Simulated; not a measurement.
**SrZrO3: the band gap up the ladder of functionals**

An exercise on one series of results from a longer session: the logs are not shown, and one member is left open.

Program: an electronic-structure code. PAW datasets, plane waves. Computed at 0 K without zero-point motion; spin polarisation is off.

### The structure to begin with

The cell was relaxed beforehand with r2SCAN.

It is tetragonal, I4/mcm (No. 140); a = 5.772 Å, c = 8.356 Å in the conventional setting, 13.92 Å³ an atom. Around Sr lie 8 O at 2.61–2.89 Å; around Zr lie 6 O at 2.09 Å; around O lie 2 Zr at 2.09 Å and 2 Sr at 2.61 Å; around O lie 2 Zr at 2.09 Å and 4 Sr at 2.89 Å.

Coordinates:

```cif
data_structure
_symmetry_space_group_name_H-M 'P 1'
_symmetry_Int_Tables_number 1
_cell_length_a 5.8409
_cell_length_b 5.8409
_cell_length_c 5.8409
_cell_angle_alpha 120.776
_cell_angle_beta 120.776
_cell_angle_gamma 88.661
_cell_volume 139.21
loop_
_atom_site_label
_atom_site_type_symbol
_atom_site_fract_x
_atom_site_fract_y
_atom_site_fract_z
_atom_site_occupancy
Sr1 Sr 0.75000 0.25000 0.50000 1
Sr2 Sr 0.25000 0.75000 0.50000 1
Zr1 Zr 0.00000 0.00000 0.00000 1
Zr2 Zr 0.50000 0.50000 0.00000 1
O1 O 0.19223 0.69223 0.88447 1
O2 O 0.69223 0.80777 0.50000 1
O3 O 0.30777 0.19223 0.50000 1
O4 O 0.80777 0.30777 0.11553 1
O5 O 0.25000 0.25000 0.00000 1
O6 O 0.75000 0.75000 0.00000 1
```

The first run:

Input file input.yaml:

```yaml
crystal:
  lattice:
    - [-2.8861362312, 2.8861362312, 4.1781662196]
    - [2.8861362312, -2.8861362312, 4.1781662196]
    - [2.8861362312, 2.8861362312, -4.1781662196]
  atoms:
    - { symbol: Sr, position: [0.75, 0.25, 0.5] }
    - { symbol: Sr, position: [0.25, 0.75, 0.5] }
    - { symbol: Zr, position: [0.0, 0.0, 0.0] }
    - { symbol: Zr, position: [0.5, 0.5, 0.0] }
    - { symbol: O, position: [0.1922327921, 0.6922327921, 0.8844655843] }
    - { symbol: O, position: [0.6922327921, 0.8077672079, 0.5] }
    - { symbol: O, position: [0.3077672079, 0.1922327921, 0.5] }
    - { symbol: O, position: [0.8077672079, 0.3077672079, 0.1155344157] }
    - { symbol: O, position: [0.25, 0.25, 0.0] }
    - { symbol: O, position: [0.75, 0.75, 0.0] }
kpoints:
  mp_grid: { grid: [6, 6, 6] }
  band_path:
    path:
      - [[0.0, 0.0, 0.0], [1.03522761997e-17, -1.03522761997e-17, 0.5], [0.25, 0.25, 0.25], [9.761596631991e-18, 0.5, -9.761596631991e-18], [0.0, 0.0, 0.0], [0.5, 0.5, -0.5], [0.36928950467, 0.63071049533, -0.36928950467]]
      - [[-0.36928950467, 0.36928950467, 0.36928950467], [0.0, 0.0, 0.0]]
      - [[1.03522761997e-17, -1.03522761997e-17, 0.5], [-0.2385790093401, 0.2385790093401, 0.5]]
      - [[0.5, 0.5, -0.2385790093401], [0.5, 0.5, -0.5]]
    npoints: 10
hamiltonian:
  xc: pbe
scf:
  occupations: { method: fermi_dirac, width: 0.02 }
  n_extra_bands: 6
output:
  forces: true
  stress: true
  eigenvalues: true
```

On the command line:

```
dft run input.yaml --threads 4 --pin off --max-ram 6451MiB --backend cpu --events-out ev --progress --plain --runs-dir out
```

Steps of the session up to this table: PBE band path; r2SCAN; HSE06; Single point with PBE+SOC; PBE0 at the same geometry.

One table of the session follows, with a row left open; its other results are not shown here.

```
  level  gap (eV)
    PBE         ?
 r2SCAN      4.23
  HSE06      5.22
PBE+SOC      3.69
   PBE0      5.98
```

Estimate the missing values for PBE.

The run gave: gap (eV): 3.72. In the column «gap (eV)» it lies between PBE+SOC (3.69) and r2SCAN (4.23).

Meshes: PBE 6×6×6, r2SCAN 6×6×6, HSE06 4×4×4, PBE+SOC 6×6×6, PBE0 4×4×4

Against HSE06, PBE is short by 1.50 eV, at 71 % of it, and r2SCAN 81 %. PBE0 lies 0.76 eV above HSE06, which differs from it by screening the long-range exchange.

Caveats from the session: Warnings in the runs' records: stress scf threshold loose, stress exchange threshold loose.

Timing: 5 timed runs behind this (inputs of 10 atoms) took 5.1 to 74 s of wall time each (median 16 s), on 4 threads of Intel Xeon 6975P-C (Granite Rapids). For example: r2SCAN single point, 5.1 s; PBE band structure, 5.5 s; HSE06 single point, 74 s; PBE0 single point, 74 s. This isn't a like-for-like benchmark. The hosts were shared, so the times are rough. The program was a development build.
